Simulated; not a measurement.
**Cu3Sn: dependence on the functional**

Method: plane-wave DFT with PAW. The atoms stay where they are, in a cell that isn't relaxed at these levels; pressure is positive in compression.

```yaml
crystal:
  lattice:
    - [4.32000, 0.00000, 0.00000]
    - [0.00000, 5.49000, 0.00000]
    - [0.00000, 0.00000, 4.74000]
  atoms:
    - { symbol: Cu, position: [0.50000, 0.00000, 0.33300] }
    - { symbol: Cu, position: [0.00000, 0.50000, 0.66700] }
    - { symbol: Cu, position: [0.00000, 0.25000, 0.16700] }
    - { symbol: Cu, position: [0.00000, 0.75000, 0.16700] }
    - { symbol: Cu, position: [0.50000, 0.75000, 0.83300] }
    - { symbol: Cu, position: [0.50000, 0.25000, 0.83300] }
    - { symbol: Sn, position: [0.00000, 0.00000, 0.66700] }
    - { symbol: Sn, position: [0.50000, 0.50000, 0.33300] }
```

- occupation rule: Gaussian smearing, 0.1 eV
- spin treatment: unpolarised

| functional | mesh | cutoff (eV) | gap on mesh (eV) | P (GPa) | largest force (eV/Å) |
| --- | --- | --- | --- | --- | --- |
| PBE | 8×8×8 | 420 | metal | 4.6 | 0.536 |
| LDA | 8×8×8 | 420 | metal | -6.9 | 0.490 |
| PBEsol | 8×8×8 | 420 | metal | -2.2 | 0.508 |
| r2SCAN | 8×8×8 | 500 | metal | -0.3 | 0.510 |

Rough cost on one shared core, as a multiple of the first run's: LDA 1, PBEsol 0.8, r2SCAN 1.8.

Wall times with 8 atoms in the input: PBEsol single point, 70 s; LDA single point, 89 s; PBE single point, 1.7 min; r2SCAN single point, 2.6 min. They ran on 2 threads of Arm Neoverse N1 or Intel Xeon at 2.5 GHz (Skylake/Cascade Lake). This isn't a like-for-like benchmark. The hosts were shared with other jobs. The program was a development build.
